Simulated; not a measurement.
**What DFT gives for NiHg**

```yaml
crystal:
  lattice:
    - [4.27865, 0.00000, 0.00000]
    - [0.00000, 4.27865, 0.00000]
    - [0.00000, 0.00000, 3.18364]
  atoms:
    - { symbol: Ni, position: [0.00000, 0.50000, 0.50000] }
    - { symbol: Ni, position: [0.50000, 0.00000, 0.50000] }
    - { symbol: Hg, position: [0.00000, 0.00000, 0.00000] }
    - { symbol: Hg, position: [0.50000, 0.50000, 0.00000] }
```

The numbers come from plane-wave PAW DFT: PBE, no spin polarisation, 420 eV, 8×8×11 Γ-centred k points, fermi-dirac occupations (width 0.1 eV). Nothing was relaxed.

(1) Describe some of the short contacts.

(2) What is the formation energy?

(3) Are the atoms at rest?

(4) Which element gives electrons and which takes them?

(5) Is the cell too large or too small?

(6) What happens at the Fermi level?

Origin: a database entry at a rescaled volume. Caveats: no spin polarisation, so a magnetic state may lie lower; atoms or cell far from equilibrium.

Results:

(1) Ni–Hg at 2.67 Å: least valence density 0.30 e/Å³ and ELF 0.23 there. Ni–Ni at 3.03 Å: least valence density 0.17 e/Å³ and ELF 0.23 there. Hg–Hg at 3.03 Å: least valence density 0.23 e/Å³ and ELF 0.18 there. These are pseudo-fields; inside the PAW spheres they differ from the all-electron ones.

(2) 0.23 eV an atom against the elements' usual phases (free molecules for gases, crystals otherwise, with no correction for O₂ or N₂), so at this geometry it isn't bound against them. Relaxing would lower it.

(3) The forces vanish by the symmetry of the sites.

(4) Bader charges in e: Ni +0.16, Hg -0.16. In the mean Ni gives up most and Hg takes most.

(5) The pressure is 10.4 GPa (compression positive), so with the atoms held at these fractions the cell would first expand.

(6) It is a metal, with about 2.3 states/eV a cell as the mean within 0.25 eV of the Fermi level, mostly Ni d (67 %) and Ni s (13 %).

Run time: the run behind this (4 atoms in its input) took 42 s of wall time on one thread of Arm Neoverse V2. Launch command: `dft run input.yaml --threads 1 --pin off --max-ram 2560MiB --backend cpu --events-out ev --progress --plain --runs-dir out`. The host was shared, and the program was a development build.
